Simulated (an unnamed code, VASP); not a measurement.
# Two plane-wave programs on CdO (Monteponite)

```
CELL_PARAMETERS angstrom
0.00000 2.34950 2.34950
2.34950 0.00000 2.34950
2.34950 2.34950 0.00000
ATOMIC_POSITIONS crystal
Cd 0.00000 0.00000 0.00000
O 0.50000 0.50000 0.50000
```

Alike in both runs: task single point; functional PBE; k mesh 10 × 10 × 10; occupations gaussian, width 0.011 eV; no spin polarisation.

|  | VASP | unnamed code |
| --- | --- | --- |
| version | VASP 6.6.1 | unnamed code |
| potentials or method | VASP PAW PBE potentials, release 64 (Cd, O) | unnamed-code PAW |
| plane-wave cutoff (eV) | 520 | 420 |
| valence electrons in the cell | 18 | 26 |

|  | VASP | unnamed code | unnamed code less VASP |
| --- | --- | --- | --- |
| gap on the k mesh at the Fermi level (eV) | none | none | - |
| pressure (GPa) | 7.6 | 6.1 | -1.51 |

A gap of «none» marks a metal or a gap that the smearing closes. With one functional, cell and mesh, what is left measures potentials, basis and numerics. The two sets of potentials don't hold the same shells in valence.

Caveats: this crystal is a semiconductor, whose small gap the functional closes, so the metal is an error of the method; the pressure holds a Pulay correction of +0.5 GPa for the finite cutoff (unnamed code).

Run times:

- unnamed code: 0.75 s of wall time on 2 threads of an Arm Neoverse V1, started by `dft run input.yaml --threads 2 --pin off --max-ram 5632MiB --backend cpu --events-out ev --progress --plain --runs-dir out`.

Each run was timed once on a host shared with other jobs, which can slow it. A run may also have computed things that aren't shown. The unnamed code was a development build.
